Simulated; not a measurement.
Runs of the program on InP. Symmetry: P6_3mc, No. 186, hexagonal system. The conventional cell has a = 4.168 Å, b = 4.168 Å, c = 6.840 Å, α = 90.00°, β = 90.00°, γ = 120.00°. In (site symmetry 3m) has 4 P at 2.55 to 2.56 Å as nearest neighbours. Around P (site symmetry 3m) lie 4 In at 2.55 to 2.56 Å. Measurements of this composition are mostly on another form, of space group No. 216.

```tsv
task	level	spin	cell	k mesh	smearing	points for each segment of the path	atoms under strain	gap on the mesh (eV)	pressure (GPa)	relaxed volume (Å³/atom)
band structure	RPBE	off	as given	7 × 7 × 4	fermi-dirac 0.05 eV	14	-	0.79	(c)	-
relaxation of cell and atoms	RPBE	off	relaxed	7 × 7 × 4	fermi-dirac 0.05 eV	-	-	0.48	0.0	27.23
relaxation of cell and atoms	revPBE+D4	off	relaxed	7 × 7 × 4	fermi-dirac 0.05 eV	-	-	0.81	0.0	25.45
phonons	LDA	off	as given	5 × 5 × 3	fixed	-	-	0.42	-	-
elastic constants	PBEsol	off	as given	5 × 5 × 3	fixed	-	clamped	0.56	-0.9	-
band structure	PBEsol	SOC, no magnetisation	as given	5 × 5 × 3	fermi-dirac 0.05 eV	14	-	(a)	-0.9	-
relaxation of cell and atoms	revPBE+D3(BJ)	off	relaxed	7 × 7 × 4	fermi-dirac 0.05 eV	-	-	(b)	0.0	25.31
```

Alike in all rows: potentials or basis built-in PAW; cutoff (eV) 420.

Problem. Fill in the values left out.

Solution. (a) 0.53; (b) 0.84; (c) 3.5.

Caveats: the PAW data sets come from PBE, with cores solved anew for the run's functional, which leaves a small shift of forces and pressure; spin-orbit coupling is left out, which moves the levels of the heavy elements (some runs); odd divisions of the mesh miss points on the zone boundary, where band edges often lie, so the gap on the mesh can be too wide (some runs); the plane-wave basis is chosen anew once the cell has moved, so the energies of steps on either side of that aren't comparable (some runs).

A k mesh can miss the band edges, and rows without SOC leave out spin-orbit coupling on In.

Wall times: revPBE+D3(BJ) cell relaxation (4 atoms), 13 s; revPBE+D4 cell relaxation (4 atoms), 14 s; RPBE band structure (4 atoms), 14 s; PBEsol elastic-constant run (4 atoms), 18 s; RPBE cell relaxation (4 atoms), 20 s; PBEsol band structure with spin-orbit coupling (4 atoms), 82 s; LDA phonon run, 1.9 min. They ran on 2 threads of Intel Xeon at 2.7 GHz. Launch command: `dft run input.yaml --threads 2 --pin off --max-ram 5632MiB --backend cpu --events-out ev --progress --plain --runs-dir out`. This isn't a like-for-like benchmark. The hosts were shared with other jobs. The program was a development build.
